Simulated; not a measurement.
# The bulk modulus of TaNO from a series of volumes

Reference cell: a COD entry whose atoms were relaxed with PBE, the cell held.

Space group P2_1/c (No. 14); a = 4.9900, b = 5.0500, c = 5.2000 Å, β = 99.80°.

```
site  Wyckoff  site symmetry       x       y       z
  Ta       4e              1  0.2938  0.0456  0.2159
   N       4e              1  0.4428  0.7559  0.4798
   O       4e              1  0.0621  0.3258  0.3467
```

One atom of each set is listed.

Level of theory: DFT, PBE, plane waves and PAW, scalar-relativistic, 420 eV cutoff, Γ-centred 6×6×6 k-points, Fermi–Dirac smearing 0.02 eV.

The cell is scaled uniformly, and the ions relax again at each size.

```
V/V₀  pressure (GPa)  gap on the k-mesh (eV)
0.94            22.7                    1.94
0.96               ?                       ?
0.98             8.7                    1.95
1.00             2.7                    1.95
1.02            -2.7                    1.95
1.04            -7.3                    1.96
1.06           -11.4                    1.97
```

(1) Estimate the row at V/V₀ = 0.96, the equilibrium volume and the bulk modulus.

Answers

(1) pressure (GPa): 15.3; gap on the k-mesh (eV): 1.95. Worked: a parabola in ln(V/V₀) through the other 6 rows gives 15.3 GPa there. It crosses zero pressure at V/V₀ = 1.010, the equilibrium volume of this functional, where the bulk modulus is B = −dP/d ln V = 268 GPa. The shape of the cell is held, so in this non-cubic crystal both values are those of uniform scaling, and B is an upper bound to the hydrostatic one. The gap hardly moves (1.94 to 1.97 eV).

PBE gaps are too small, by a third to a half in many semiconductors; their changes with volume are better.

Run times: 7 timed runs behind this (inputs of 12 atoms) took 35 to 68 s of wall time each (median 47 s), on 4 threads of Arm Neoverse V1 or Intel Xeon Platinum 8259CL (Skylake/Cascade Lake). Launch command: `dft run input.yaml --threads 4 --pin off --max-ram 8192MiB --backend cpu --events-out ev --progress --plain --runs-dir out`. The hosts were shared, so the times are rough. The program was a development build.
